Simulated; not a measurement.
Input and command of a plane-wave DFT calculation:

```yaml
crystal:
  lattice:
    - [0.0, 2.3073621752, 2.3073621752]
    - [2.3073621752, 0.0, 2.3073621752]
    - [2.3073621752, 2.3073621752, 0.0]
  atoms:
    - { symbol: Zr, position: [0.5, 0.5, 0.5] }
    - { symbol: O, position: [0.0, 0.0, 0.0] }
basis:
  ecutwfc: 420
kpoints:
  mp_grid: { grid: [16, 16, 16] }
hamiltonian:
  xc: pbe
scf:
  occupations: { method: gaussian, width: 0.1 }
output:
  forces: true
  stress: true
  eigenvalues: true
relax:
  adjacent_minimum: "off"
  f_tol: 0.005
  max_steps: 80
  cell: { stress_tol: 0.05 }
```

```bash
dft run input.yaml --threads 2 --pin off --max-ram 5120MiB --backend cpu --events-out ev --progress --plain --runs-dir out
```

Processor: Arm Neoverse V1, 2 threads, on a host shared with other jobs.

Task: How long does it run, and how much memory does it take?

Result: About 11 s on 2 threads of Arm Neoverse V1, with other jobs on the host, peak memory 0.35 GiB. It solves 13 bands at 145 k points (the mesh reduced by the symmetry that the task leaves, which can be less than the crystal's) with about 531 plane waves (on the last cell), in 40 SCF iterations over 6 ionic steps.
